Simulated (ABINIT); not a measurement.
A run of ABINIT 10.8.3 (patched build) is set up as follows.

run.abi

```
# Datasets: one volume each
ndtset 7
getwfk -1
scalecart1 3*0.9795861087
scalecart2 3*0.9864848297
scalecart3 3*0.9932883884
scalecart4 3*1.0000000000
scalecart5 3*1.0066227096
scalecart6 3*1.0131594038
scalecart7 3*1.0196128224

# Pseudopotentials
pp_dirpath "./"
pseudos "Hg.GGA_PBE-JTH.xml, Te.GGA_PBE-JTH.xml"

# Structure
acell 8.5906751133 8.5906751133 8.5906751133
rprim
     0.0000000000     0.7071067812     0.7071067812
     0.7071067812     0.0000000000     0.7071067812
     0.7071067812     0.7071067812     0.0000000000
ntypat 2
znucl 80 52
natom 2
typat 1 2
xred
     0.0000000000     0.0000000000     0.0000000000
     0.7500000000     0.7500000000     0.7500000000

# Plane-wave basis
ecut 20.0
pawecutdg 40.0

# k points
kptopt 1
ngkpt 7 7 7
nshiftk 1
shiftk 0.0 0.0 0.0

# Exchange and correlation
ixc 15

# Bands and occupations
nband 13
occopt 3
tsmear 0.00183747

# SCF cycle
nstep 100
tolvrs 1.0e-9

# Output
iomode 3
prtwf 1
prtden 0
prteig 0
prtebands 0
enunit 2
```

Potentials or basis: JTH PAW PBE v2.0.

Command:

```bash
$ abinit run.abi > log 2>&1
```

Problem. What does it give for the equilibrium volume?

Solution. 38.64 Å³/atom (rough: see the caveat).

Problem. Predict the bulk modulus.

Solution. 29 GPa (rough).

Energy against volume, from the lowest point:
```csv
volume (Å³/atom),energy (meV/atom)
31.223,167.64
31.887,126.10
32.551,90.81
33.215,61.11
33.880,36.40
34.544,16.19
35.208,0.00
```

Caveat: pressures at fixed basis lie under the slope of the energies; the minimum lies near or beyond the end of the volumes run; the PAW data sets were made with another functional, which shifts forces and pressure a little. Spin-orbit coupling is left out, which matters for the levels of Hg, Te.

Time and hardware: the RPBE equation of state behind this (2 atoms in its input) took 2.8 min of wall time on one thread of Arm Neoverse V1. The host was shared with other jobs, which can slow a run.
